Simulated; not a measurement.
Runs of the program on P. It takes space group Cmce (No. 64, orthorhombic). Conventional cell: a = 3.295 Å, b = 10.930 Å, c = 4.544 Å, α = 90.00°, β = 90.00°, γ = 90.00°. P (site symmetry m) has 3 P at 2.20 to 2.25 Å as nearest neighbours.

```tsv
task	level	cell	smearing	points for each segment of the path	gap on the mesh (eV)	pressure (GPa)	relaxed volume (Å³/atom)	largest force (eV/Å)
relaxation of cell and atoms	BLYP	relaxed	fermi-dirac 0.05 eV	-	(d)	0.0	34.52	0.01
single point	PBE	as given	gaussian 0.028 eV	-	0.10	2.0	-	0.34
band structure	BLYP	as given	fermi-dirac 0.05 eV	14	(b)	6.4	-	0.47
relaxation of cell and atoms	PBE+D3(BJ)	relaxed	fermi-dirac 0.05 eV	-	-	0.0	(a)	0.01
relaxation of cell and atoms	PBE+D4	relaxed	fermi-dirac 0.05 eV	-	-	0.0	17.69	-
relaxation of cell and atoms	revPBE	relaxed	fermi-dirac 0.05 eV	-	(c)	0.0	30.23	-
```

Alike in all rows: potentials or basis built-in PAW; no spin polarisation; k mesh 8 × 8 × 6; cutoff (eV) 420.

Problem. Estimate the missing entries.

Solution. (a) 17.57; (b) 0.19; (c) 0.90; (d) 1.00.

Caveats: the plane-wave basis is chosen anew once the cell has moved, so the energies of steps on either side of that aren't comparable (some runs); the PAW data sets come from PBE, with cores solved anew for the run's functional, which leaves a small shift of forces and pressure (some runs); the volume moved by over 15 % (some runs).

A k mesh can miss the band edges.

Wall-clock times with 4 atoms in the input: PBE single point, 7.9 s; BLYP band structure, 16 s; PBE+D3(BJ) cell relaxation, 44 s; PBE+D4 cell relaxation, 49 s; revPBE cell relaxation, 2.3 min; BLYP cell relaxation, 4.4 min. They ran on 2 threads of Intel Xeon at 2.5 GHz (Skylake/Cascade Lake). Each time covers all that its run computed. The hosts were shared, so the times are rough. The program was a development build.
